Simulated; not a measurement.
EuAl2Ga2

The computed numbers are results of r²SCAN, scalar-relativistic (collinear spin) in a plane-wave PAW code at 500 eV, 10×10×10 k-mesh, Gaussian smearing of 0.05 eV; PAW files: the program's generated set soft_2.

```yaml
crystal:
  lattice:
    - [-2.13926, 2.13926, 5.44688]
    - [2.13926, -2.13926, 5.44688]
    - [2.13926, 2.13926, -5.44688]
  atoms:
    - { symbol: Al, position: [0.75000, 0.25000, 0.50000] }
    - { symbol: Al, position: [0.25000, 0.75000, 0.50000] }
    - { symbol: Eu, position: [0.00000, 0.00000, 0.00000] }
    - { symbol: Ga, position: [0.61398, 0.61398, 0.00000] }
    - { symbol: Ga, position: [0.38602, 0.38602, 0.00000] }
```

The chain of runs began from a structure of the Materials Project database, expanded in volume; all values here are this work's own. Such entries can be computed or ordered models and not known phases.

Magnetic state: ferromagnetic, site spin moments Eu 6.85 μB.

Cell and atoms are those of this level's equilibrium.

The cell has space group I4/mmm (read at 0.01 Å). In it the stress is 0.01, 0.01, -0.01, 0.00, 0.00, 0.00 GPa and the largest force component 0.004 eV/Å. Each change below starts from this cell, without further relaxation. Stress is in GPa, positive in compression, in the order xx, yy, zz, yz, xz, xy; energies are counted from the cell above and are free energies with the smearing's entropy, which match forces and stress in a metal.

Problem. One atom was moved along a Cartesian axis, and these forces appeared. Which atom, and about how far?
| atom | Fx (eV/Å) | Fy | Fz |
| --- | --- | --- | --- |
| Al1 | 0.000 | 0.000 | -0.017 |
| Al2 | 0.000 | 0.000 | -0.314 |
| Eu3 | 0.000 | 0.000 | 0.081 |
| Ga4 | 0.000 | 0.000 | 0.118 |
| Ga5 | 0.000 | 0.000 | 0.132 |

Solution. Atom 2 (Al) is moved by 0.05 Å along z; the energy changes by 7.9 meV per cell.

Problem. What stress follows from an engineering strain of 2 % in zz, atoms carried along?

Solution. -0.83, -0.83, -2.25, 0.00, 0.00, 0.00 GPa; the energy changes by 14.9 meV per cell.
```
atom  Fx (eV/Å)     Fy      Fz
 Al1      0.000  0.000   0.000
 Al2      0.000  0.000   0.000
 Eu3      0.000  0.000   0.000
 Ga4      0.000  0.000  -0.050
 Ga5      0.000  0.000   0.050
```
The change of the stress over the strain gives a clamped-atom stiffness of about 112 GPa for this component, a secant value that lies under the elastic constant in tension and over it in compression, by several per cent for each per cent of strain.
In a harmonic crystal the energy would rise by V(½Cε² − σ₀ε), with σ₀ the stress of the unstrained cell, = 14.1 meV, close to the run's value; the rest has the sign of the anharmonic part, which a secant stiffness overstates.

Without a U the 4f levels of Eu lie too near the Fermi level, so their share of the states there, and what hangs on it, is overstated. No spin–orbit coupling, a notable omission for heavy elements. The run wasn't fully tested for a lower electronic state. Site moments are of spin, integrated over atomic spheres. No antiparallel order was tried.

Run times: 3 timed runs behind this (inputs of 5 atoms) took 58 s to 2 min of wall time each, on 4 threads of Arm Neoverse V2. Launch command: `dft run input.yaml --threads 4 --pin off --max-ram 7168MiB --backend cpu --events-out ev --progress --plain --runs-dir out`. The hosts were shared, and the program was a development build.
